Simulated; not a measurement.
SCF convergence of Ti6O against the length of the Broyden history

Computed with an electronic-structure code, DFT PBE, scalar-relativistic, plane waves, PAW.

```cif
data_structure
_symmetry_space_group_name_H-M 'P 1'
_symmetry_Int_Tables_number 1
_cell_length_a 5.1300
_cell_length_b 5.1300
_cell_length_c 4.7400
_cell_angle_alpha 90.000
_cell_angle_beta 90.000
_cell_angle_gamma 120.000
_cell_volume 108.03
loop_
_atom_site_label
_atom_site_type_symbol
_atom_site_fract_x
_atom_site_fract_y
_atom_site_fract_z
_atom_site_occupancy
Ti1 Ti 0.33300 0.00000 0.25000 1
Ti2 Ti 0.00000 0.33300 0.25000 1
Ti3 Ti 0.66700 0.66700 0.25000 1
Ti4 Ti 0.00000 0.66700 0.75000 1
Ti5 Ti 0.66700 0.00000 0.75000 1
Ti6 Ti 0.33300 0.33300 0.75000 1
O1 O 0.00000 0.00000 0.00000 1
```

* plane-wave cutoff: 420 eV
* Γ-centred k-mesh: 12×12×8
* occupation rule: Gaussian smearing, 0.1 eV
* spin treatment: unpolarised

Each run starts from superposed atomic densities and uses Broyden mixing with its automatic preconditioner, at most 120 iterations and the default threshold on the density residual; only the length of the Broyden history differs.

| length of the Broyden history | iterations | converged | density residual (eV) at iterations 1, 3, 5 |
| --- | --- | --- | --- |
| 1 | 12 | yes | 8.1 0.13 0.0017 |
| 3 | 10 | yes | 8.1 0.13 0.00047 |
| 8 | 10 | yes | 8.1 0.13 0.00047 |
| 16 | 10 | yes | 8.1 0.13 0.00047 |

Cost: 4 runs of about 7.7 core-minutes in all, on Intel Xeon Processor @ 2.50GHz (Skylake/Cascade Lake) (shared hosts).